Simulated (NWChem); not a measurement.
# B3LYP/6-311+G(d,p) run of C2H2Cl2 (cis-1,2-Dichloroethene)

What is the vertical singlet–triplet gap of C2H2Cl2 (cis-1,2-Dichloroethene) at B3LYP/6-311+G**? 

The results are computed with NWChem 7.3.0.

**Experimental background.**

NIST CCCBDB quotes, for the gas: dipole moment 1.9 D.

The results are compared with them further down.

## Step 1: The system as given

The species is C2H2Cl2 (6 atoms), meant as a singlet with charge 0. As SMILES, `Cl/C=C\Cl`. The coordinates come from a PBE0-D4/def2-TZVP relaxation.

Bond lengths: Cl1–C2 1.705 Å, C2–C3 1.324 Å, C3–Cl4 1.705 Å, C2–H5 1.082 Å, C3–H6 1.082 Å. Angles: Cl1–C2–C3 124.9°, C2–C3–Cl4 124.9°, Cl1–C2–H5 114.8°, C3–C2–H5 120.4°, C2–C3–H6 120.4°, Cl4–C3–H6 114.8°.

## Step 2: Energy and gradient at B3LYP/6-311+G(d,p)

Input file c2h2cl2.nw:

```
start c2h2cl2
title "C2H2Cl2"
memory stack 880 mb heap 220 mb global 1100 mb

geometry units angstrom noautosym nocenter noautoz
   Cl     0.715370    -1.874620    -0.448160
   C      0.641760    -0.223420    -0.028920
   C     -0.475600     0.475660     0.100770
   Cl    -2.046720    -0.146510    -0.127570
   H      1.602850     0.246110     0.133560
   H     -0.437660     1.522780     0.370320
end

basis spherical bse
   Cl library 6-311+G**
   C library 6-311+G**
   H library 6-311+G**
end

dft
   xc b3lyp
   grid fine
   convergence energy 1e-08
   iterations 100
   mulliken
   print medium
end

task dft gradient
```

The run is started by

```
$ nwchem c2h2cl2.nw > c2h2cl2.out
```

Output:

```text
[...]
          Wavefunction type:  closed shell.
          No. of atoms     :     6
          No. of electrons :    48
[...]
          Charge           :     0
          Spin multiplicity:     1
[...]
          AO basis - number of functions:   116
[...]
              XC Information
              --------------
                         B3LYP Method XC Potential
                     Hartree-Fock (Exact) Exchange  0.200
                        Slater Exchange Functional  0.800 local
                    Becke 1988 Exchange Functional  0.720 non-local
              Lee-Yang-Parr Correlation Functional  0.810
                  VWN I RPA Correlation Functional  0.190 local
[...]
 d= 0,ls=0.0,diis     1   -997.7937425925 -1.18D+03  1.42D-02  1.58D+00     4.6
[...]
 d= 0,ls=0.0,diis    10   -997.8588967016 -3.83D-10  1.98D-07  2.91D-10    36.8
         Total DFT energy =     -997.858896701576
      One electron energy =    -1744.235204964931
           Coulomb energy =      628.353162945416
    Exchange-Corr. energy =      -68.093273198296
 Nuclear repulsion energy =      186.116418516235
[...]
      Total Density - Mulliken Population Analysis
     ---------------------------------------------
    Atom       Charge   Shell Charges
 -----------   ------   -------------------------------------------------------
    1 Cl  17    16.80   0.78  1.19  0.89  1.09  1.02  1.02  7.43 -1.52  1.10  2.88  1.15 -0.18 -0.09  0.03
    2 C    6     6.40   1.10  0.89  0.63  0.78  1.47  0.44  0.82  0.06  0.14  0.07
    3 C    6     6.40   1.10  0.89  0.63  0.78  1.47  0.44  0.82  0.06  0.14  0.07
    4 Cl  17    16.80   0.78  1.19  0.89  1.09  1.02  1.02  7.43 -1.52  1.10  2.88  1.15 -0.18 -0.09  0.03
    5 H    1     0.80   0.28  0.46  0.04  0.03
    6 H    1     0.80   0.28  0.46  0.04  0.03
[...]
  wavefunction    = closed shell
                         DFT ENERGY GRADIENTS
    atom               coordinates                        gradient
                 x          y          z           x          y          z
   1 Cl      1.351853  -3.542518  -0.846900   -0.002164   0.013836   0.003445
   2 C       1.212751  -0.422203  -0.054651   -0.004670  -0.009899  -0.002741
   3 C      -0.898754   0.898867   0.190428   -0.007289  -0.008261  -0.002432
   4 Cl     -3.867740  -0.276864  -0.241072    0.013808   0.003843   0.001591
   5 H       3.028947   0.465080   0.252392    0.000067   0.000296   0.000081
   6 H      -0.827057   2.877637   0.699803    0.000248   0.000185   0.000056
[...]
```

Run time: 47 s. Hardware: 1 thread of Intel Xeon Platinum 8375C at 2.90GHz (Ice Lake), shared host; peak memory 0.13 GiB.

## Step 3: The triplet: the energy at UB3LYP/6-311+G(d,p)

Input file m1.nw:

```
start m1
title "C2H2Cl2 B3LYP"
memory total 2200 mb

geometry units angstroms noautosym nocenter noautoz
   Cl    0.715370   -1.874620   -0.448160
   C     0.641760   -0.223420   -0.028920
   C    -0.475600    0.475660    0.100770
   Cl   -2.046720   -0.146510   -0.127570
   H     1.602850    0.246110    0.133560
   H    -0.437660    1.522780    0.370320
end

basis spherical bse
   * library 6-311+G**
end

dft
   xc b3lyp
   mult 3
   grid fine
   convergence energy 1e-08
   maxiter 100
   mulliken
   print low
end

task dft energy
```

The run is started by

```
$ nwchem m1.nw > m1.out
```

Output:

```text
[...]
 d= 0,ls=0.0,diis     1   -997.6429108171 -1.18D+03  1.48D-02  4.01D-01     5.3
[...]
 d= 0,ls=0.0,diis    12   -997.7096234249 -5.32D-10  8.90D-08  6.60D-12    51.7
[...]
         Total DFT energy =     -997.709623424915
      One electron energy =    -1743.859633081238
           Coulomb energy =      628.163828834981
    Exchange-Corr. energy =      -68.130237694894
 Nuclear repulsion energy =      186.116418516235
[...]
      Total Density - Mulliken Population Analysis
     ---------------------------------------------
    Atom       Charge   Shell Charges
 -----------   ------   -------------------------------------------------------
    1 Cl  17    16.76   0.78  1.19  0.89  1.09  1.03  1.02  7.43 -1.52  1.10  2.86  1.14 -0.19 -0.09  0.04
    2 C    6     6.45   1.10  0.89  0.65  0.77  1.48  0.45  0.83  0.06  0.15  0.07
    3 C    6     6.45   1.10  0.89  0.65  0.77  1.48  0.45  0.83  0.06  0.15  0.07
    4 Cl  17    16.76   0.78  1.19  0.89  1.09  1.03  1.02  7.43 -1.52  1.10  2.86  1.14 -0.19 -0.09  0.04
    5 H    1     0.79   0.27  0.45  0.04  0.03
    6 H    1     0.79   0.27  0.45  0.04  0.03
[...]
      <S2> =      2.0073 (Exact =     2.0000)
[...]
```

Run time: 53 s. Hardware: 1 thread of Intel Xeon Platinum 8375C at 2.90GHz (Ice Lake), shared host; peak memory 0.12 GiB.

## Step 4: What came out

Level: B3LYP/6-311+G**.

| quantity | value |
| --- | --- |
| singlet: total energy | -997.85890 Eh |
| singlet: dipole moment | 1.86 D |
| singlet: HOMO energy | -7.22 eV |
| singlet: LUMO energy | -0.75 eV |
| singlet: HOMO–LUMO gap | 6.48 eV |
| singlet: largest force on an atom | 0.742 eV/Å |
| triplet: total energy | -997.70962 Eh |
| triplet: ⟨S²⟩ | 2.007 |
| vertical energy of the triplet above the singlet | 4.062 eV |

**Reading.** At this shape the triplet lies 4.06 eV (392 kJ/mol) above the singlet. The largest force (singlet) is 0.74 eV/Å: the shape isn't a stationary point for this species at this level. At B3LYP/6-311+G**: The measured dipole moment is 1.90 D (NIST CCCBDB); the computed value is 0.04 D (2.2 %) too low. Mulliken charges (triplet) run from -0.45 on C2 to +0.24 on Cl1; in a basis this large or diffuse they mean little.
